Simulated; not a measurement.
# SrB6 (Pm-3m): band structure with PBEsol

Aim: the band structure of SrB6 with PBEsol.

Everything below comes from runs of the program. Logs are shortened: lines on timing, memory, paths and dates and some standing lists are left out, and cuts for length are marked.

**Experimental background.**

“Bulk Band Gaps in Divalent Hexaborides”, 2001, arxiv:cond-mat/0107429 reports, for a bulk crystal of SrB6: band gap 1.15 ± 0.1 eV.

The runs below are set against these values where they give the same quantity.

## Step 1: The structure

It takes space group Pm-3m (No. 221, cubic). Conventional cell: a = 4.190 Å, b = 4.190 Å, c = 4.190 Å, α = 90.00°, β = 90.00°, γ = 90.00°. Sr (site symmetry m-3m) is surrounded by 24 B at 3.09 Å. B (site symmetry 4mm) is surrounded by 5 B at 1.73 to 1.74 Å.

## Step 2: Band structure, PBEsol

File input.yaml:

```yaml
crystal:
  lattice:
    - [4.19, 0.0, 0.0]
    - [0.0, 4.19, 0.0]
    - [0.0, 0.0, 4.19]
  atoms:
    - { symbol: Sr, position: [0.0, 0.0, 0.0] }
    - { symbol: B, position: [0.5, 0.793, 0.5] }
    - { symbol: B, position: [0.5, 0.207, 0.5] }
    - { symbol: B, position: [0.793, 0.5, 0.5] }
    - { symbol: B, position: [0.207, 0.5, 0.5] }
    - { symbol: B, position: [0.5, 0.5, 0.793] }
    - { symbol: B, position: [0.5, 0.5, 0.207] }
hamiltonian:
  xc: pbesol
  pseudopotentials: { kind: paw }
kpoints:
  mp_grid: { grid: [6, 6, 6] }
  band_path:
    path:
      - [[0.0, 0.0, 0.0], [0.0, 0.5, 0.0], [0.5, 0.5, 0.0], [0.0, 0.0, 0.0], [0.5, 0.5, 0.5], [0.0, 0.5, 0.0]]
      - [[0.5, 0.5, 0.0], [0.5, 0.5, 0.5]]
    npoints: 10
scf:
  occupations: { method: fermi_dirac, width: 0.05 }
  n_extra_bands: 17
output:
  forces: true
  stress: true
  eigenvalues: true
  fatbands: true
```

Potentials or basis: built-in PAW.

Run with:

```
dft run input.yaml --threads 4 --pin off --max-ram 11264MiB --backend cpu --events-out ev --progress --plain --runs-dir out
```

Log:

```text
Warning: RAYON_NUM_THREADS=4 ignored (pool sized by the plan → 4); use --threads N
scf.n_extra_bands = 17 over 14 filled bands (N_el = 28.0): the run solves 31 bands
Engine: dft, aarch64-unknown-linux-gnu
Pseudopotentials: kind: paw
Pseudopotential: Sr, paw, valence charge 10, recommended cutoff 420 eV (normal), Sr.paw
Pseudopotential: B, paw, valence charge 3, recommended cutoff 420 eV (normal), B.paw
Functional definition: PBEsol
  exchange = pbesol_x
  correlation = pbesol_c
Crystal: 7 atoms, lattice volume = 73.560 Å³
Basis set: ecut = 420 eV, 1419 PW (Γ), exchange–correlation on 60×60×60 points (8 copies of the dense FFT grid, shifted against one another)
Bands: 31, of which v1, the nominal top of the filled ones, is band 14 counted from 1 (13 counted from 0)
Symmetry: 48 space group operations
Space group: Pm-3m (ITA 221), of the structure as read, at distance tolerance 4.2e-5 Å
k-points: 20 of 216
Non-local potential: Sr, projectors of the file, l = 0: 3, l = 1: 2, l = 2: 2
Non-local potential: B, projectors of the file, l = 0: 2, l = 1: 2, l = 2: 1
PAW form: soft (Blöchl's): semilocal exchange-correlation on the pseudo side does not see the compensation charge
PAW frozen core: Sr, regenerated for the run's functional, and the local potential with it (the file was generated under x = pbe(κ = 0.804, μ = 0.2195149727645171), c = pbe(β = 0.06672455060314922))
PAW frozen core: B, regenerated for the run's functional, and the local potential with it (the file was generated under x = pbe(κ = 0.804, μ = 0.2195149727645171), c = pbe(β = 0.06672455060314922))
PAW one-centre angular grid: Sr, 110 points (default); XC on 64 Gauss nodes
PAW one-centre angular grid: B, 110 points (default); XC on 64 Gauss nodes
Initial density: superposition of atomic densities (neutral atoms: chi_scale 0, normalization atom), corrected by the library's trained network
Initial wavefunctions: pseudopotential atomic-orbital guess
Functional: x = pbesol(κ = 0.804, μ = 0.12345679012345678), c = pbesol(β = 0.046)
SCF iter   1: F=—  HF=-4411.302771 eV  |F-HF|=—  |Δ(HF+E_count)|=         —  Δρ=3.07e-3  dr2=9.32e-3  ethr=1.77e-3  ⟨swp⟩=7.2  Hψ=3614  notcnv=0  defer=70
preconditioner: auto → Resta (q_TF=auto, 2.323 Å⁻¹)  ε∞=2.9  [insulator: Δε(μ)=0.479 eV  Ē_g=16.129 eV  σ=0.050 eV  W_gap=0.53  n_scr=18 (ndim 8)  ℏωp=22.1 eV  f_vac=0.000  D(μ)=0.35/eV (n_scr^D=0)  ε∞_Penn≈2.9]
SCF iter   2: F=—  HF=-4411.301822 eV  |F-HF|=—  |Δ(HF+E_count)|=   9.49e-4  Δρ=1.89e-3  dr2=4.86e-3  ethr=3.33e-5  ⟨swp⟩=2.3  Hψ=973  notcnv=0  defer=140
preconditioner: auto → Kerker (q_TF=auto, 2.323 Å⁻¹)  [metal: Δε(μ)=0.049 eV  Ē_g=16.138 eV  σ=0.050 eV  W_gap=0.24  n_scr=18 (ndim 8)  ℏωp=22.1 eV  f_vac=0.000  D(μ)=0.33/eV (n_scr^D=0)]
SCF iter   3: F=—  HF=-4411.300879 eV  |F-HF|=—  |Δ(HF+E_count)|=   9.42e-4  Δρ=9.59e-4  dr2=1.38e-3  ethr=1.74e-5  ⟨swp⟩=2.0  Hψ=706  notcnv=0  defer=140
SCF iter   4: F=—  HF=-4411.300442 eV  |F-HF|=—  |Δ(HF+E_count)|=   4.37e-4  Δρ=2.78e-4  dr2=8.89e-5  ethr=4.93e-6  ⟨swp⟩=2.3  Hψ=544  notcnv=0  defer=140
SCF iter   5: F=—  HF=-4411.300451 eV  |F-HF|=—  |Δ(HF+E_count)|=   8.98e-6  Δρ=4.40e-5  dr2=1.54e-6  ethr=3.17e-7  ⟨swp⟩=2.1  Hψ=602  notcnv=0  defer=146
SCF iter   6: F=-4411.300452 eV  HF=-4411.300452 eV  |F-HF|=1.73e-8  |Δ(HF+E_count)|=   3.20e-7  Δρ=5.44e-6  dr2=2.80e-8  ethr=3.57e-10  ⟨swp⟩=10.8  Hψ=4308  notcnv=0
SCF 1 converged in 6 iterations: F = -4411.300452 eV  dr2 = 2.80e-8
NSCF: frozen V_eff on 62 k-points
SCF converged after 6 iterations
Free energy (F): -4411.300452 eV
Harris-Foulkes:  -4411.300452 eV  (|F-HF|=1.73e-8)
Internal energy: -4411.298172 eV  (E = F + TS)
E sigma→0 (E₀):  -4411.299312 eV
Entropy (-TS):   -0.002280 eV (-0.326 meV/atom)
Fermi energy:    8.712114 eV
--- Per-component energies (eV) ---
  E_band       = -30.114638
  E_kinetic    = 545.821205
  E_local      = -749.590964  (includes V_loc(G=0)·N_el)
  E_nonlocal   = 271.677219
  E_hartree    = 176.973344
  E_xc         = -366.552726
  E_vxc        = -393.945296  (∫ρ·V_xc dr)
  E_paw        = -3097.505177  (= ΣΔE_a)
  E_vpaw       = -58.024127  (= ΣTr[D̂ρ^β])
  E_aug_tail   = -0.000019  (compensation charges beyond the density's cutoff)
  E_ewald      = -1192.343668
  E_core_change = 0.222613  (= ΣΔE_core)
  E_smearing   = -0.002280  (= −TS)
  E_closure    = -0.000000  (closes the sum)
  Σ components = -4411.300452   (vs F -4411.300452, Δ=0.00e0)
--- Forces (eV/Å), atoms counted from 1 ---
  atom   1  Sr    -0.00000000     0.00000000    -0.00000000
  atom   2  B      0.00000000     0.95166707     0.00000000
  atom   3  B     -0.00000000    -0.95166707     0.00000000
  atom   4  B      0.95166707    -0.00000000     0.00000000
  atom   5  B     -0.95166707     0.00000000     0.00000000
  atom   6  B      0.00000000    -0.00000000     0.95166707
  atom   7  B      0.00000000     0.00000000    -0.95166707
  max |Σ_I F_I| component: 2.22e-16 eV/Å
--- Stress (GPa, compression-positive) ---
       -0.519850       0.000000      -0.000000
        0.000000      -0.519850       0.000000
        0.000000       0.000000      -0.519850
  P = ⅓ Tr σ = -0.5199 GPa (-5.199 kbar)
--- Band table (eV; the first three rows and the last of 20) ---
  k-point 0: bands = ["-25.7761", "-7.8373", "-7.8373", "-7.8373", "-5.5924", "2.1476", "2.3756", "2.3756", "2.3756", "3.7687", "3.7687", "8.3138", "8.3138", "8.3138", "11.7162", "11.7162", "11.7162", "12.8614", "12.8614", "15.2670", "15.2670", "15.2670", "15.5660", "16.6226", "16.6226", "16.6226", "22.1940", "22.1940", "22.1940", "23.0215", "23.0311"]
  k-point 1: bands = ["-25.7741", "-7.9244", "-7.8291", "-7.8291", "-5.4621", "1.0452", "2.4196", "2.4196", "2.7859", "3.8646", "4.8208", "7.7424", "7.7424", "8.3924", "10.4424", "12.3474", "12.3474", "13.1320", "14.3845", "14.6646", "14.8167", "14.8167", "14.8745", "17.6622", "17.8177", "17.8177", "19.8813", "22.2414", "22.2414", "22.9591", "23.4206"]
  k-point 2: bands = ["-25.7701", "-8.0816", "-7.8127", "-7.8127", "-5.1991", "0.0245", "2.5155", "2.5155", "3.0430", "4.0829", "6.4233", "6.9451", "6.9451", "8.5638", "9.2160", "12.5492", "12.5492", "13.3580", "14.1803", "14.4559", "15.7588", "15.7588", "16.2207", "17.1488", "18.2751", "19.5571", "19.5571", "22.3243", "22.3243", "22.7338", "22.8595"]
  k-point 19: bands = ["-25.7526", "-7.9666", "-7.9666", "-7.9666", "-4.8475", "0.4351", "0.4351", "0.4351", "5.0297", "5.0297", "5.0297", "7.8111", "7.8111", "7.8111", "13.7271", "14.1787", "15.5533", "15.5533", "15.5533", "15.6725", "15.6725", "16.9123", "16.9123", "16.9123", "17.2445", "17.2445", "17.2445", "18.2500", "18.2500", "18.8434", "18.8434"]
```

bands.tsv:

```text
# k_distance	band_0	band_1	band_2	band_3	band_4	band_5	band_6	band_7	band_8	band_9	band_10	band_11	band_12	band_13	band_14	band_15	band_16	band_17	band_18	band_19	band_20	band_21	band_22	band_23	band_24	band_25	band_26	band_27	band_28	band_29	band_30
[... 76 lines left out ...]
5.593743	-34.464949	-16.680123	-16.680123	-16.674178	-13.566117	-8.274663	-8.274663	-8.242716	-3.706862	-3.664369	-3.664369	-0.994052	-0.903471	-0.903471	5.053186	5.519250	6.764231	6.764231	6.885747	6.886328	6.904331	7.877998	7.877998	8.275376	8.537246	8.821327	8.821327	9.534654	9.585224	10.230074	10.265901
5.668721	-34.464763	-16.678680	-16.678680	-16.678680	-13.559571	-8.276992	-8.276992	-8.276992	-3.682387	-3.682387	-3.682387	-0.901058	-0.901058	-0.901058	5.014949	5.466616	6.841180	6.841180	6.841180	6.960416	6.960416	8.200200	8.200200	8.200200	8.532429	8.532429	8.532429	9.537911	9.537911	10.131248	10.131248
```

fatbands.tsv:

```text
# ik	k_distance	band	e_minus_ef	sr0_l0_4S	sr0_l0_5S	sr0_l1_4P	b1_l0_2S	b1_l1_2P	b2_l0_2S	b2_l1_2P	b3_l0_2S	b3_l1_2P	b4_l0_2S	b4_l1_2P	b5_l0_2S	b5_l1_2P	b6_l0_2S	b6_l1_2P
# fermi_ev = 8.712114
# lock_threshold_ev = 1e-12
[... 15 lines left out ...]
0	0.000000	5	-6.564475	0.018936	0.168693	0.000000	0.016937	0.117537	0.016937	0.117537	0.016937	0.117537	0.016937	0.117537	0.016937	0.117537	0.016937	0.117537
[... 1244 lines left out ...]
40	3.858584	10	-3.682387	0.000000	0.000000	0.060896	0.000000	0.127329	0.000000	0.127329	0.000000	0.231927	0.000000	0.231927	0.000000	0.106574	0.000000	0.106574
40	3.858584	11	-0.901058	0.000000	0.000000	0.000000	0.000279	0.145056	0.000279	0.145056	0.000740	0.295163	0.000740	0.295163	0.000007	0.056505	0.000007	0.056505
40	3.858584	12	-0.901058	0.000000	0.000000	0.000000	0.000288	0.148061	0.000288	0.148061	0.000162
```

It took 2.6 s on 4 threads of Arm Neoverse V2, shared host; peak memory 0.36 GiB.

What came out:

```yaml
Free_energy: -4411.3005 eV
Pressure: -0.5 GPa
Largest_force: 0.952 eV/Å
Band_gap_on_the_k_mesh: 0.08 eV, direct
Band_gap_along_the_path: 0.08 eV, direct
```

Forces on the atoms (eV/Å):
```
Sr   0.000  0.000  0.000
B    0.000  0.952  0.000
B    0.000 -0.952  0.000
B    0.952  0.000  0.000
B   -0.952  0.000  0.000
B    0.000  0.000  0.952
B    0.000  0.000 -0.952
```

Levels at the corners of the path, in eV from the valence-band top:
```csv
point,band 10,band 11,band 12,band 13,band 14,band 15,band 16,band 17,band 18,band 19
Γ,-4.89,-4.89,-0.34,-0.34,-0.34,3.06,3.06,3.06,4.20,4.20
X,-4.45,-2.03,-2.03,-1.44,0.00,0.08,3.74,3.74,4.55,5.20
M,-4.54,-2.58,-2.58,-1.16,-1.16,3.53,3.53,5.33,5.36,5.97
Γ,-4.89,-4.89,-0.34,-0.34,-0.34,3.06,3.06,3.06,4.20,4.20
R,-3.63,-3.63,-0.85,-0.85,-0.85,5.07,5.52,6.89,6.89,6.89
X,-4.45,-2.03,-2.03,-1.44,0.00,0.08,3.74,3.74,4.55,5.20
M,-4.54,-2.58,-2.58,-1.16,-1.16,3.53,3.53,5.33,5.36,5.97
R,-3.63,-3.63,-0.85,-0.85,-0.85,5.07,5.52,6.89,6.89,6.89
```

Caveat: the PAW data sets come from PBE, with cores solved anew for the run's functional, which leaves a small shift of forces and pressure.

## Step 3: For comparison

An earlier run on the cell as given: functional PBEsol; potentials or basis built-in PAW; cutoff 420 eV (not typed: the program's choice for these potentials); k mesh 6 × 6 × 6; occupations fermi-dirac, width 0.05 eV; no spin polarisation.

* Pressure: -0.5 GPa
* Largest force: 0.952 eV/Å
* Band gap on the k mesh: 0.08 eV, direct

## Step 4: Against experiment

Step 2. Against the measured gap of SrB6, 1.15 eV (“Bulk Band Gaps in Divalent Hexaborides”, 2001, arxiv:cond-mat/0107429), the calculated 0.08 eV is off by -1.07 eV. So large a miss can be the level of theory's own, or it may mean another phase, state or a wrong row. Spin-orbit coupling on Sr is left out. The value is that of PBEsol, without temperature or zero-point motion. Semilocal functionals fall short of measured gaps as a rule.
